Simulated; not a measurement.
PtS, 4 atoms in the cell. It takes space group P4_2/mmc (No. 131, tetragonal). Conventional cell: a = 3.494 Å, b = 3.494 Å, c = 6.116 Å, α = 90.00°, β = 90.00°, γ = 90.00°. Pt (site symmetry mmm) is surrounded by 4 S at 2.32 Å. S (site symmetry -4m2) is surrounded by 4 Pt at 2.32 Å. The cell comes from a database or a generator and needn't be the stable form of this composition.

* Program: an electronic-structure code
* Task: band structure
* Functional: r2SCANh
* Potentials or basis: built-in PAW
* Cutoff: 500 eV (not typed: the program's choice for these potentials)
* k mesh: 4 × 4 × 3
* Occupations: fermi-dirac, width 0.05 eV
* Spin: no spin polarisation
* Path: [["G", "X", "M", "G", "Z", "R", "A", "Z"], ["X", "R"], ["M", "A"]]
* Points for each segment of the path: 4

Hardware: 1 × NVIDIA H100 80GB HBM3 with 2 threads of AMD EPYC 7R13 Processor (Zen 3), with other jobs on the host.

Problem. How long does it take, and how much memory?

Solution. It took 38 s on 1 × NVIDIA H100 80GB HBM3 with 2 threads of AMD EPYC 7R13 Processor (Zen 3), with other jobs on the host, peak memory 1.9 GiB. Counts: scf iterations 13, plane waves 1871, k points 12, bands 34.
